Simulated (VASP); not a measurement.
MgSe: single point with PBEsol

The system is MgSe.

```xyz
4
Lattice="4.4187 0.0000 0.0000 -2.2093 3.8267 0.0000 0.0000 0.0000 6.9307" Properties=species:S:1:pos:R:3 pbc="T T T"
Mg    2.2093    1.2756    3.1995
Mg    0.0000    2.5511    6.6648
Se    2.2093    1.2756    6.3302
Se    0.0000    2.5511    2.8649
```

The cell comes from a database or a generator and needn't be the stable form of this composition.

The cell isn't the ideal one: strained and moved within a subgroup.

```json
{
 "Program": "VASP 6.6.1",
 "Task": "single point",
 "Functional": "PBEsol",
 "Potentials or basis": "VASP PAW PBE potentials, release 64 (Mg, Se)",
 "Cutoff": "520 eV",
 "k mesh": "9 × 9 × 4",
 "Occupations": "gaussian, width 0.02 eV",
 "Spin": "no spin polarisation"
}
```

```json
{
 "Pressure": "-3.5 GPa",
 "Largest force": "0.421 eV/Å",
 "Band gap on the k mesh": "1.46 eV, direct"
}
```

Forces on the atoms (eV/Å):
```
Mg   0.000  0.000  0.421
Mg   0.000  0.000  0.421
Se   0.000  0.000 -0.421
Se   0.000  0.000 -0.421
```

Stress tensor (GPa, compression positive):
```
-2.60  0.00  0.00
 0.00 -2.60  0.00
 0.00  0.00 -5.37
```

Levels at points of the mesh, in eV from the valence-band top:
```csv
k point,band 4,band 5,band 6,band 7,band 8,band 9,band 10,band 11,band 12,band 13
"(0.00, 0.00, 0.00)",-1.34,-1.34,-0.94,-0.94,0.00,1.46,2.52,5.67,5.67,6.49
"(0.00, 0.00, 0.50)",-1.98,-1.15,-1.15,-1.15,-1.15,2.89,2.89,5.86,5.86,5.86
```

Run time: 40 s on 1 thread of AMD EPYC 9R45 96-Core Processor (Zen 5), on a shared host, peak memory 0.24 GiB.

Caveat: the PAW data sets were made with another functional, which shifts forces and pressure a little.
